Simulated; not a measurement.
Runs of the program on Mg. Symmetry: P6_3/mmc, No. 194, hexagonal system. Conventional cell: a = 3.177 Å, b = 3.177 Å, c = 10.319 Å, α = 90.00°, β = 90.00°, γ = 120.00°. Mg (site symmetry -6m2) is surrounded by 12 Mg at 3.17 to 3.18 Å. Mg (site symmetry -3m) has 12 Mg at 3.17 to 3.18 Å as nearest neighbours.

```tsv
task	level	cell	k mesh	cutoff (eV)	smearing	points for each segment of the path	mesh quality	gap on the mesh (eV)	pressure (GPa)	relaxed volume (Å³/atom)
single point	PBE	as given	10 × 10 × 3	420	gaussian 0.011 eV	-	not flagged	none	1.0	-
band structure	HSE06	as given	5 × 5 × 2	420	fermi-dirac 0.05 eV	4	coarse	none	-	-
projected density of states	r2SCAN0	as given	6 × 6 × 2	500	fermi-dirac 0.05 eV	-	coarse	none	-	-
relaxation of cell and atoms	RPBE+D3(BJ)	relaxed	10 × 10 × 3	420	fermi-dirac 0.05 eV	-	not flagged	-	0.0	16.83
single point	PBE	as given	10 × 10 × 3	420	gaussian 0.025 eV	-	not flagged	none	1.0	-
band structure	LDA	as given	10 × 10 × 3	420	fermi-dirac 0.05 eV	14	not flagged	none	(a)	-
single point	HF	as given	5 × 5 × 2	420	fermi-dirac 0.05 eV	-	coarse	none	-	-
relaxation of cell and atoms	r2SCAN+rVV10	relaxed	10 × 10 × 3	500	fermi-dirac 0.05 eV	-	not flagged	none	0.0	22.61
```

Alike in all rows: potentials or basis built-in PAW; no spin polarisation.

Problem. Fill in the values left out.

Solution. (a) -1.3.

Caveats: some runs use coarse meshes; the PAW data sets come from PBE, with cores solved anew for the run's functional, which leaves a small shift of forces and pressure (some runs); the potentials were made for another functional, which shifts forces and pressure (some runs); the plane-wave basis is chosen anew once the cell has moved, so the energies of steps on either side of that aren't comparable (some runs); the density of states is complete only up to the lowest level of the last band computed (some runs); the volume moved by over 15 % (some runs); pairwise dispersion overbinds metals, which lowers pressure and volume (some runs).

A k mesh can miss the band edges.

A gap of «none» marks a metal or a gap under the smearing width.

Not every run made on this cell is shown here.

Run times: 8 timed runs behind this (inputs of 4 atoms) needed 0.65 to 56 s of wall time each (median 12 s), on 2 threads of various AMD EPYC, Arm Neoverse and Intel Xeon processors. Among them: PBE single point (2 runs), 0.65 to 0.79 s each; LDA band structure, 2.3 s; RPBE+D3(BJ) cell relaxation, 5.7 s; HF single point, 19 s; HSE06 band structure, 56 s. Launch command: `dft run input.yaml --threads 2 --pin off --max-ram 5632MiB --backend cpu --events-out ev --progress --plain --runs-dir out`. The times give a sense of scale, and aren't a controlled comparison. The hosts were shared, so the times are rough. The program was a development build.
